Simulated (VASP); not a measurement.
A run of VASP 6.6.1 is set up as follows.

File INCAR:

```
ALGO = Normal
EDIFF = 1E-6
EDIFFG = -0.005
ENCUT = 520
GGA = AM
IBRION = 2
ISIF = 2
ISMEAR = -1
IVDW = 13
LASPH = True
LCHARG = False
LREAL = False
LWAVE = False
NELM = 80
NSW = 60
PREC = Accurate
SIGMA = 0.05
```

File KPOINTS:

```
k-points
0
Gamma
  10 10 10
```

The input POSCAR:

```
TaC
1.0
    0.0000000000      2.2230000000      2.2230000000
    2.2230000000      0.0000000000      2.2230000000
    2.2230000000      2.2230000000      0.0000000000
Ta C
1 1
Selective dynamics
Direct
    0.0383700000     -0.0162720000     -0.0083670000  F F F
    0.5171840000      0.4255970000      0.5243920000  T T T
```

Potentials or basis: VASP PAW PBE potentials, release 64 (Ta_pv, C).

Launch:

```sh
$ cat potpaw_PBE.64/Ta_pv/POTCAR potpaw_PBE.64/C/POTCAR > POTCAR
$ mpirun -np 1 vasp_std > vasp.out
```

Predict the band gap on the k mesh.

none (metal or under the smearing width).

What does it give for the dispersion energy per atom?

-0.172 eV.

The path:
| step | energy change (eV) | largest force (eV/Å) | pressure (GPa) |
| --- | --- | --- | --- |
| 1 | 0.0000 | 2.5280 | 0.45 |
| 2 | -0.2039 | 0.8572 | -4.37 |
| 3 | -0.2312 | 0.1085 | -5.02 |
| 4 | -0.2313 | 0.0915 | -5.02 |
| 5 | -0.2313 | 0.1032 | -5.02 |
| 6 | -0.2316 | 0.0527 | -5.03 |
| 7 | -0.2316 | 0.0432 | -5.03 |
| 8 | -0.2317 | 0.0105 | -5.03 |
| 9 | -0.2317 | 0.0004 | -5.03 |

Caveat: the PAW data sets were made with another functional, which shifts forces and pressure a little; pairwise dispersion overbinds metals, which lowers pressure and volume. Spin-orbit coupling is left out, which matters for the levels of Ta.

The AM05+D4 relaxation behind this (2 atoms in its input) needed 2.2 min of wall time on one MPI rank of Intel Xeon 6975P-C (Granite Rapids). The host was shared with other jobs, which can slow a run.
